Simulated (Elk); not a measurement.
**Cs in Elk: convergence with epspot**

Cs:

```
Cs
1.0
     0.00000    3.94834    3.94834
     3.94834    0.00000    3.94834
     3.94834    3.94834    0.00000
Cs
1
Direct
  0.00000 0.00000 0.00000
```

This isn't the form of Cs at room conditions, which is bcc.

* Program: Elk 11.2.3 (patched build)
* Task: convergence study
* Functional: PBE
* Potentials or basis: APW+lo
* rgkmax: 8
* k mesh: 6 × 6 × 6
* Occupations: fermi-dirac, width 0.05 eV
* Spin: no spin polarisation

These are the settings of the first run; the series varies epspot, with any setting tied to it.

Hardware: 4 threads of Arm Neoverse V2, with other jobs on the host.

Question: The values tried are 0.01 atomic units, 0.001 atomic units, 0.0001 atomic units, 1e-05 atomic units, 1e-06 atomic units, 1e-07 atomic units, 1e-08 atomic units, loosest first. From which on does the energy stay within 1 meV/atom of the tightest run that finished?

Answer: From 1e-06 atomic units on.

```
             epspot  energy less the tightest run, at zero smearing (meV/atom)  SCF cycles  CPU time (s)  peak memory (GiB)
  0.01 atomic units                                                    -115.62           7           6.8               0.16
 0.001 atomic units                                                     -90.68           8           7.4               0.16
0.0001 atomic units                                                     -28.16           9           8.2               0.16
 1e-05 atomic units                                                       1.13          11           9.5               0.16
 1e-06 atomic units                                                      -0.02          13            11               0.16
 1e-07 atomic units                                                       0.00          15            12               0.16
 1e-08 atomic units                                                       0.00          17            14               0.16
```

The tightest run that finished is the yardstick and may itself not be fully converged.

 Spin-orbit coupling is left out, which matters for the levels of Cs.
